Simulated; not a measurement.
Crystal: SnS.

```xyz
2
Lattice="0.0000 3.2651 3.2651 3.2651 0.0000 3.2651 3.2651 3.2651 0.0000" Properties=species:S:1:pos:R:3 pbc="T T T"
Sn    0.0000    0.0000    0.0000
S     1.6326    1.6326    1.6326
```

Measurements of this composition are mostly on another form, of space group No. 62.

Base run:

- Program: an electronic-structure code
- Functional: HSE(alpha, omega)
- Potentials or basis: all-electron PAW datasets made for the crystal
- Cutoff: 270 eV (chosen from the basis error)
- k mesh: 4 × 4 × 4
- Occupations: fermi-dirac, width 0.05 eV
- Spin: no spin polarisation

Its results: band gap on the k mesh 0.57 eV, indirect (least direct gap 1.20 eV); pressure -0.7 GPa.

Task: After a change of settings the same cell gave: band gap on the k mesh 1.03 eV, indirect (least direct gap 1.72 eV); pressure -1.2 GPa. Which change was it?
A. share of exact exchange from 0.25 to 0.1
B. share of exact exchange from 0.25 to 0.5
C. share of exact exchange from 0.25 to 0.3
D. share of exact exchange from 0.25 to 0.4

Result: B.

Caveats: spin-orbit coupling is left out, which moves the levels of the heavy elements.

Cost: 8 timed runs behind this (HSE(alpha single point; inputs of 2 atoms) needed 36 to 49 s of wall time each (median 43 s), on one thread of Arm Neoverse V2. Launch command: `dft run input.yaml --threads 1 --pin off --max-ram 3072MiB --backend cpu --events-out ev --progress --plain --runs-dir out`. The hosts were shared, and the program was a development build.
